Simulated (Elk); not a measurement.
The system is PbSe (Clausthalite).

```
Pb Se
1.0
     0.00000    3.06065    3.06065
     3.06065    0.00000    3.06065
     3.06065    3.06065    0.00000
Pb Se
1 1
Direct
  0.00000 0.00000 0.00000
  0.50000 0.50000 0.50000
```

Base run:

* Program: Elk 11.2.3 (patched build)
* Functional: TB-mBJ
* Potentials or basis: APW+lo
* rgkmax: 8
* k mesh: 8 × 8 × 8
* Occupations: fermi-dirac, width 0.05 eV
* Spin: no spin polarisation

Its results: band gap on the k mesh 0.84 eV, direct.

Question: The run is repeated on the same cell with these changes: spin from no spin polarisation to spin-orbit coupling, no magnetisation; tasks from [0, 21, 33, 43, 53] to [0, 21]. What comes out?

Answer: Band gap on the k mesh 0.45 eV, direct.

Caveats: this is a model potential without an energy functional, so only levels have meaning; spin-orbit coupling is left out, which as a rule narrows the gap of such compounds by several tenths of an eV (some runs); spin-orbit coupling enters by a second variation, which tends to give splittings of heavy p shells too low and no reliable volumes (some runs).

Not every run made on this cell is shown here.

Wall times with 2 atoms in the input: TB-mBJ band structure, 3.2 min; TB-mBJ band structure with spin-orbit coupling, 14 min. They ran on 4 threads of Arm Neoverse V1. Launch command: `OMP_NUM_THREADS=4 elk`. Each time covers all that its run computed. The hosts were shared with other jobs, which can slow a run.
